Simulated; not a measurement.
Input and command of a plane-wave DFT calculation:

```yaml
crystal:
  lattice:
    - [3.0704554393, 0.0, 0.0]
    - [-1.5352277196, 2.6590924116, 0.0]
    - [0.0, 0.0, 13.33673191]
  atoms:
    - { symbol: Ti, position: [0.33333333, 0.66666667, 0.08595913] }
    - { symbol: Ti, position: [0.66666667, 0.33333333, 0.58595913] }
    - { symbol: Ti, position: [0.66666667, 0.33333333, 0.91404087] }
    - { symbol: Ti, position: [0.33333333, 0.66666667, 0.41404087] }
    - { symbol: Ga, position: [0.33333333, 0.66666667, 0.75] }
    - { symbol: Ga, position: [0.66666667, 0.33333333, 0.25] }
    - { symbol: C, position: [0.0, 0.0, 0.5] }
    - { symbol: C, position: [0.0, 0.0, 0.0] }
basis:
  ecutwfc: 420
kpoints:
  mp_grid: { grid: [12, 12, 4] }
hamiltonian:
  xc: pbe
scf:
  occupations: { method: gaussian, width: 0.1 }
output:
  forces: true
  stress: true
  eigenvalues: true
relax:
  adjacent_minimum: "off"
  f_tol: 0.01
  max_steps: 80
  cell: { stress_tol: 0.05 }
```

```bash
dft run input.yaml --threads 1 --pin off --max-ram 2560MiB --backend cpu --events-out ev --progress --plain --runs-dir out
```

Processor: Arm Neoverse V1, 1 thread, on a host shared with other jobs.

Q: How long does it run, and how much memory does it take?

A: About 2.8 min on 1 thread of Arm Neoverse V1, on a shared host, peak memory 0.55 GiB. It solves 50 bands at 57 k points (the mesh reduced by symmetry) with about 2157 plane waves (on the last cell), in 45 SCF iterations over 7 ionic steps.
